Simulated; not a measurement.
## Pressure against volume: RbBr

```cif
data_structure
_symmetry_space_group_name_H-M 'Pm-3m'
_symmetry_Int_Tables_number 221
_cell_length_a 4.1261
_cell_length_b 4.1261
_cell_length_c 4.1261
_cell_angle_alpha 90.000
_cell_angle_beta 90.000
_cell_angle_gamma 90.000
_cell_volume 70.24
loop_
_atom_site_label
_atom_site_type_symbol
_atom_site_symmetry_multiplicity
_atom_site_Wyckoff_symbol
_atom_site_fract_x
_atom_site_fract_y
_atom_site_fract_z
_atom_site_occupancy
Rb1 Rb 1 a 0.00000 0.00000 0.00000 1
Br1 Br 1 b 0.50000 0.50000 0.50000 1
```

The runs use the primitive cell with vectors (4.126, 0.000, 0.000), (0.000, 4.126, 0.000), (0.000, 0.000, 4.126) Å, to which the k mesh refers.

Structure from Materials Project entry mp-23303 (possibly hypothetical), not relaxed further.

Methods: DFT, r2SCAN, all-electron LAPW, scalar-relativistic; DFT, r2SCAN, PAW with the program's default frozen-core files, scalar-relativistic.

For LAPW: a Γ-centred 7×7×7 k mesh, Fermi–Dirac smearing of 0.03 eV, basis error target 1 meV/atom, no spin polarisation. PAW takes a cutoff of 500 eV at this cell (files made with PBE, cores remade for this functional). The runs share mesh, smearing and spin set-up. Plane-wave (PAW) pressures include the program's estimate of the Pulay term.

The cell above is scaled evenly, with fractional coordinates and shape held.

```csv
V/V(cell),V (Å³/atom),"P, LAPW (GPa)","P, PAW (GPa)","gap on the k mesh, LAPW (eV)","free energy over the lowest listed, PAW (meV/atom)"
0.9500,33.366,1.03,1.04,5.06,5.5
0.9750,34.244,0.49,0.49,4.95,1.4
1.0000,35.122,0.02,0.02,4.85,0.0
1.0250,36.000,-0.38,-0.38,4.76,1.0
1.0500,36.878,-0.73,-0.72,4.67,4.0
```

**Question.** What do Birch–Murnaghan fits to the pressures give?

**Answer.** LAPW: V0 = 35.16 Å³/atom, B0 = 17 GPa, B0′ = 5.1; PAW: V0 = 35.17 Å³/atom, B0 = 17 GPa, B0′ = 5.1.

PAW's V0 lies 0.02 % from the all-electron value and its B0 0.1 %. Symmetry fixes shape and coordinates here, so this is the relaxed modulus.

Time and hardware: 10 timed runs behind this (inputs of 2 atoms) needed 4.8 to 15 s of wall time each (median 5.9 s), on one thread (processor not recorded). The program was a development build.
